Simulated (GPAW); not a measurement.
A run of GPAW 26.7.0 is set up as follows.

The input run.py:

```python
from ase import Atoms
from ase.eos import EquationOfState
from ase.io import Trajectory
from ase.units import GPa
from gpaw import GPAW, PW

atoms = Atoms(['Ta', 'Ta'],
              cell=[[2.9003720726, 0.0, 0.0],
                    [-1.4501860363, 2.5117958953, 0.0],
                    [0.0, 0.0, 5.166274]],
              scaled_positions=[[0.3333333333, 0.6666666667, 0.25],
                                [0.6666666667, 0.3333333333, 0.75]],
              pbc=True)

traj = Trajectory('eos.traj', 'w')
volumes, energies = [], []
for x in [0.94, 0.96, 0.98, 1.0, 1.02, 1.04, 1.06]:
    a = atoms.copy()
    a.set_cell(atoms.cell * x**(1 / 3), scale_atoms=True)
    calc = GPAW(mode=PW(600),
                xc='MGGA_X_R2SCAN+MGGA_C_R2SCAN',
                kpts={'size': (9, 9, 4), 'gamma': True},
                occupations={'name': 'fermi-dirac', 'width': 0.05},
                nbands=26,
                convergence={'density': 1e-05, 'energy': 1e-05},
                maxiter=150,
                txt=f'eos-{x:.2f}.txt')
    a.calc = calc
    energies.append(a.get_potential_energy(force_consistent=True))
    volumes.append(a.get_volume())
    p = -a.get_stress()[:3].mean() / GPa
    calc.write(f'eos-{x:.2f}.gpw')
    traj.write(a)
    print(f'{x:.2f} {volumes[-1]:10.4f} A^3 {energies[-1]:14.6f} eV {p:9.3f} GPa', flush=True)

v0, e0, B = EquationOfState(volumes, energies, eos='birchmurnaghan').fit()
print(f'V0 = {v0:.4f} A^3, E0 = {e0:.6f} eV, B0 = {B / GPa:.2f} GPa')
```

Potentials or basis: GPAW PAW data sets (gpaw-data 1.2.1), pw.

Launch:

```sh
$ OMP_NUM_THREADS=1 python run.py
```

Q: Predict the equilibrium volume.

A: 18.59 Å³/atom (rough: see the caveat).

Q: Predict the bulk modulus at fixed shape and positions.

A: 197 GPa (rough).

Energy against volume, from the lowest point:
```tsv
volume (Å³/atom)	energy (meV/atom)
17.689	27.98
18.066	8.66
18.442	0.00
18.819	1.07
19.195	11.00
19.571	28.99
19.948	54.29
```

Caveat: the cell was scaled at fixed shape and fractional positions, which overstates the stiffness of a crystal with free parameters, most of all of layers and chains; the PAW data sets were made with another functional, which shifts forces and pressure a little. Spin-orbit coupling is left out, which matters for the levels of Ta.

The r2SCAN equation of state behind this (2 atoms in its input) took 8.3 min of wall time on one thread of Arm Neoverse V2. The host was shared with other jobs.
